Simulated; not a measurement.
Cu2O (Pn-3m), frozen normal mode

All numbers below come from an electronic-structure code, DFT PBE, scalar-relativistic, plane waves, PAW. The runs took a 420 eV cutoff, a Γ-centred 8×8×8 mesh and Gaussian smearing (0.05 eV). No spin polarisation. Energies are free energies at this smearing, counted from the undisturbed cell; pressure is positive in compression.

The undisturbed cell (relaxed at this level):

```xyz
6
Lattice="4.2982 0.0000 0.0000 0.0000 4.2982 0.0000 0.0000 0.0000 4.2982" Properties=species:S:1:pos:R:3 pbc="T T T"
Cu    1.0746    1.0746    1.0746
Cu    1.0746    3.2237    3.2237
Cu    3.2237    3.2237    1.0746
Cu    3.2237    1.0746    3.2237
O     0.0000    0.0000    0.0000
O     2.1491    2.1491    2.1491
```

A zone-centre mode of this cell is frozen in: each atom moves by x times its row below, so x is the largest displacement.
```
atom ux uy uz
 Cu1  -0.707   0.236   0.471
 Cu2   0.707   0.707   0.000
 Cu3   0.236  -0.707  -0.471
 Cu4  -0.236  -0.236   0.000
  O5   0.000   0.000   0.000
  O6   0.000   0.000   0.000
```

```
  x (Å)  ΔE (meV/cell) force along the mode (eV/Å) pressure (GPa) gap on the mesh (eV)
-0.1200           23.4                         0.40            -0.1                  0.45
-0.0600            5.8                         0.19             0.0                  0.47
 0.0000            0.0                         0.00             0.0                  0.48
 0.0150            0.4                        -0.05             0.0                  0.48
 0.0300            1.4                        -0.10             0.0                  0.47
 0.0450            3.2                        -0.14             0.0                  0.47
 0.0750            9.0                        -0.24             0.0                  0.47
 0.0900           13.0                        -0.29            -0.1                  0.46
 0.1050           17.8                        -0.35            -0.1                  0.46
```

By symmetry 0.1200 repeats -0.1200, -0.0900 repeats 0.0900, 0.0600 repeats -0.0600, -0.0300 repeats 0.0300 in energy, with the opposite slope along the path.

Run times: 9 of the runs behind this (PBE single point; inputs of 6 atoms) took 21 to 92 s of wall time each (median 64 s), on 1 to 2 threads of Intel Xeon at 2.5 GHz (Skylake/Cascade Lake). Launch command of the longest: `dft run input.yaml --threads 2 --pin off --max-ram 5120MiB --backend cpu --events-out ev --progress --plain --runs-dir out`. The hosts were shared, so the times are rough. The program was a development build.
